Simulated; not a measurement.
## Step by step: BePd, 15 steps of 2.0 fs from 300 K

Method: DFT, r2SCAN, all-electron LAPW, scalar-relativistic.

Command: `dft run input.yaml --threads 2 --pin off --max-ram 4096MiB --backend cpu --events-out ev --progress --plain --runs-dir out` The run took 16 min on 2 threads of Arm Neoverse V1, on a shared host, peak memory 0.76 GiB.

```yaml
crystal:
  lattice:
    - [5.626, 0.0, 0.0]
    - [0.0, 2.813, 0.0]
    - [0.0, 0.0, 2.813]
  atoms:
    - { symbol: Be, position: [0.0, 0.0, 0.0] }
    - { symbol: Be, position: [0.5, 0.0, 0.0] }
    - { symbol: Pd, position: [0.25, 0.5, 0.5] }
    - { symbol: Pd, position: [0.75, 0.5, 0.5] }
kpoints:
  mp_grid: { grid: [4, 7, 7] }
scf:
  occupations: { method: fermi_dirac, width: 0.08 }
hamiltonian:
  xc: r2scan
  pseudopotentials: { kind: all_electron, lapw: { basis_error: 0.001 } }
output:
  forces: true
  stress: true
md:
  timestep: 2.0
  n_steps: 15
  ensemble: nve
  temperature: 300
  initial_velocities: maxwell_boltzmann
  seed: 506463
```

Spin polarisation is left out, and whether a magnetic state lies lower isn't shown here.

The geometry is COD entry 9008808, unchecked; take it as a test cell.

Each frame lists Cartesian positions (Å) and forces (eV/Å). Free energies count from the first step, -275459.8434 eV.

Step 0 (t = 0.0 fs): E = 0.0 meV, T = 300 K, conserved energy 0.0 meV

```
Be    0.0000    0.0000    0.0000     0.000   0.000   0.000
Be    2.8130    0.0000    0.0000     0.000   0.000   0.000
Pd    1.4065    1.4065    1.4065     0.000   0.000   0.000
Pd    4.2195    1.4065    1.4065     0.000   0.000   0.000
```

Step 1 (t = 2.0 fs): E = +1.8 meV, T = 295 K, conserved energy 0.0 meV

```
Be   -0.0112   -0.0036    0.0074     0.051   0.016  -0.030
Be    2.7992   -0.0053    0.0153     0.070   0.025  -0.075
Pd    1.4107    1.4057    1.4069    -0.117  -0.016   0.048
Pd    4.2174    1.4081    1.4042    -0.003  -0.025   0.057
```

Step 2 (t = 4.0 fs):

```
Be   -0.0221   -0.0071    0.0146
Be    2.7858   -0.0105    0.0302
Pd    1.4148    1.4048    1.4072
Pd    4.2154    1.4097    1.4020
```

Step 3 (t = 6.0 fs): E = +15.9 meV, T = 259 K, conserved energy +0.1 meV

```
Be   -0.0326   -0.0104    0.0216     0.147   0.046  -0.087
Be    2.7729   -0.0154    0.0445     0.204   0.075  -0.223
Pd    1.4188    1.4040    1.4076    -0.351  -0.048   0.148
Pd    4.2133    1.4112    1.3998     0.000  -0.073   0.162
```

Step 4 (t = 8.0 fs): E = +27.2 meV, T = 231 K, conserved energy +0.1 meV

```
Be   -0.0425   -0.0136    0.0282     0.192   0.061  -0.114
Be    2.7609   -0.0201    0.0579     0.266   0.098  -0.292
Pd    1.4227    1.4031    1.4081    -0.464  -0.064   0.197
Pd    4.2113    1.4127    1.3976     0.005  -0.095   0.209
```

Step 5 (t = 10.0 fs): E = +40.1 meV, T = 198 K, conserved energy +0.2 meV

```
Be   -0.0516   -0.0165    0.0343     0.233   0.074  -0.139
Be    2.7501   -0.0243    0.0700     0.323   0.120  -0.356
Pd    1.4265    1.4022    1.4086    -0.571  -0.079   0.243
Pd    4.2092    1.4142    1.3955     0.014  -0.115   0.252
```

Step 6 (t = 12.0 fs): E = +53.7 meV, T = 163 K, conserved energy +0.2 meV

```
Be   -0.0596   -0.0191    0.0398     0.270   0.087  -0.162
Be    2.7406   -0.0280    0.0806     0.373   0.139  -0.413
Pd    1.4300    1.4013    1.4093    -0.671  -0.091   0.285
Pd    4.2072    1.4157    1.3936     0.027  -0.134   0.291
```

Step 7 (t = 14.0 fs): E = +67.1 meV, T = 128 K, conserved energy +0.3 meV

```
Be   -0.0666   -0.0213    0.0447     0.302   0.098  -0.183
Be    2.7328   -0.0311    0.0894     0.416   0.156  -0.462
Pd    1.4333    1.4004    1.4100    -0.762  -0.102   0.321
Pd    4.2051    1.4171    1.3917     0.044  -0.151   0.324
```

Step 8 (t = 16.0 fs): E = +79.0 meV, T = 98 K, conserved energy +0.4 meV

```
Be   -0.0722   -0.0231    0.0487     0.329   0.107  -0.200
Be    2.7267   -0.0336    0.0962     0.448   0.169  -0.501
Pd    1.4363    1.3994    1.4108    -0.842  -0.110   0.349
Pd    4.2031    1.4184    1.3899     0.065  -0.166   0.352
```

Step 9 (t = 18.0 fs): E = +88.8 meV, T = 73 K, conserved energy +0.4 meV

```
Be   -0.0764   -0.0245    0.0519     0.349   0.114  -0.215
Be    2.7225   -0.0353    0.1009     0.470   0.178  -0.528
Pd    1.4390    1.3983    1.4118    -0.908  -0.114   0.368
Pd    4.2011    1.4197    1.3883     0.089  -0.178   0.374
```

Step 10 (t = 20.0 fs): E = +95.5 meV, T = 55 K, conserved energy +0.4 meV

```
Be   -0.0791   -0.0253    0.0542     0.364   0.119  -0.225
Be    2.7204   -0.0362    0.1033     0.480   0.183  -0.542
Pd    1.4414    1.3973    1.4129    -0.961  -0.115   0.377
Pd    4.1992    1.4209    1.3868     0.118  -0.188   0.391
```

Step 11 (t = 22.0 fs): E = +98.8 meV, T = 47 K, conserved energy +0.5 meV

```
Be   -0.0802   -0.0257    0.0555     0.371   0.122  -0.232
Be    2.7203   -0.0364    0.1034     0.478   0.183  -0.543
Pd    1.4434    1.3962    1.4141    -0.999  -0.111   0.375
Pd    4.1972    1.4221    1.3854     0.150  -0.194   0.400
```

Step 12 (t = 24.0 fs): E = +98.6 meV, T = 47 K, conserved energy +0.4 meV

```
Be   -0.0798   -0.0255    0.0558     0.371   0.122  -0.235
Be    2.7222   -0.0358    0.1012     0.464   0.179  -0.531
Pd    1.4451    1.3950    1.4155    -1.022  -0.104   0.362
Pd    4.1954    1.4232    1.3842     0.187  -0.197   0.404
```

Step 13 (t = 26.0 fs): E = +94.9 meV, T = 57 K, conserved energy +0.4 meV

```
Be   -0.0778   -0.0248    0.0551     0.364   0.119  -0.233
Be    2.7261   -0.0344    0.0967     0.439   0.171  -0.506
Pd    1.4464    1.3938    1.4170    -1.030  -0.092   0.338
Pd    4.1936    1.4242    1.3831     0.227  -0.197   0.400
```

Step 14 (t = 28.0 fs): E = +88.4 meV, T = 73 K, conserved energy +0.4 meV

```
Be   -0.0742   -0.0236    0.0534     0.350   0.114  -0.227
Be    2.7320   -0.0323    0.0900     0.404   0.158  -0.469
Pd    1.4473    1.3926    1.4186    -1.025  -0.078   0.306
Pd    4.1918    1.4251    1.3822     0.271  -0.195   0.390
```

Step 15 (t = 30.0 fs): E = +79.7 meV, T = 96 K, conserved energy +0.3 meV

```
Be   -0.0691   -0.0219    0.0508     0.329   0.106  -0.217
Be    2.7395   -0.0295    0.0814     0.361   0.142  -0.420
Pd    1.4479    1.3913    1.4204    -1.007  -0.060   0.264
Pd    4.1902    1.4260    1.3814     0.318  -0.189   0.373
```

(1) Give the energy and forces of step 2.

(2) What is the mean temperature over the last 8 frames?

Results:

(1) E = +7.3 meV, T = 281 K, conserved energy 0.0 meV
```
Be   -0.0221   -0.0071    0.0146     0.100   0.031  -0.059
Be    2.7858   -0.0105    0.0302     0.138   0.050  -0.150
Pd    1.4148    1.4048    1.4072    -0.235  -0.032   0.098
Pd    4.2154    1.4097    1.4020    -0.003  -0.049   0.111
```

(2) 68 K; so short a run of so small a cell isn't equilibrated.
